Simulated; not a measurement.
The system is NiPt.

```xyz
2
Lattice="2.7099 0.0000 0.0000 0.0000 2.7099 0.0000 0.0000 0.0000 3.5783" Properties=species:S:1:pos:R:3 pbc="T T T"
Pt    0.0000    0.0000    0.0000
Ni    1.3550    1.3550    1.7892
```

The cell comes from a database or a generator and needn't be the stable form of this composition.

| Quantity | Value |
| --- | --- |
| Program | unnamed code |
| Task | relaxation of cell and atoms |
| Functional | LDA |
| Potentials or basis | all-electron LAPW, scalar-relativistic |
| Basis error allowed | 0.001 eV/atom |
| k mesh | 7 × 7 × 6 |
| Occupations | fermi-dirac, width 0.05 eV |
| Spin | collinear spin, ferromagnetic start |
| Starting moments | [0.0, 1.0] μB |

At the start: volume 13.14 Å³/atom.

Task: Where does the relaxation end?

Result: Over 7 steps the energy falls by 26.8 meV/atom and the volume is 12.51 Å³/atom (-4.8 %); space group P4/mmm (No. 123, to 0.05 Å); moment 0.85 μB per cell.

The path:
```
step  energy change (eV)  largest force (eV/Å)  volume (Å³)
   1              0.0000                0.0000        26.28
   2             -0.0453                0.0000        24.54
   3             -0.0535                0.0000        25.07
   4             -0.0537                0.0000        25.02
   5             -0.0537                0.0000        25.02
   6             -0.0537                0.0000        25.02
   7             -0.0537                0.0000        25.02
```

Final structure:
```xyz
2
Lattice="2.6486 0.0000 0.0000 0.0000 2.6486 0.0000 0.0000 0.0000 3.5670" Properties=species:S:1:pos:R:3 pbc="T T T"
Pt    0.0000    0.0000    0.0000
Ni    1.3243    1.3243    1.7835
```

Caveat: the k mesh is thin for a metal, which can move the energy by tens of meV per atom.

The LDA cell relaxation behind this (2 atoms in its input) took 1.7 min of wall time on 2 threads of Arm Neoverse V2, with a peak memory of 0.52 GiB. The command was `dft run input.yaml --threads 2 --pin off --max-ram 6144MiB --backend cpu --events-out ev --progress --plain --runs-dir out`. The host was shared, so the time is rough. The program was a development build.
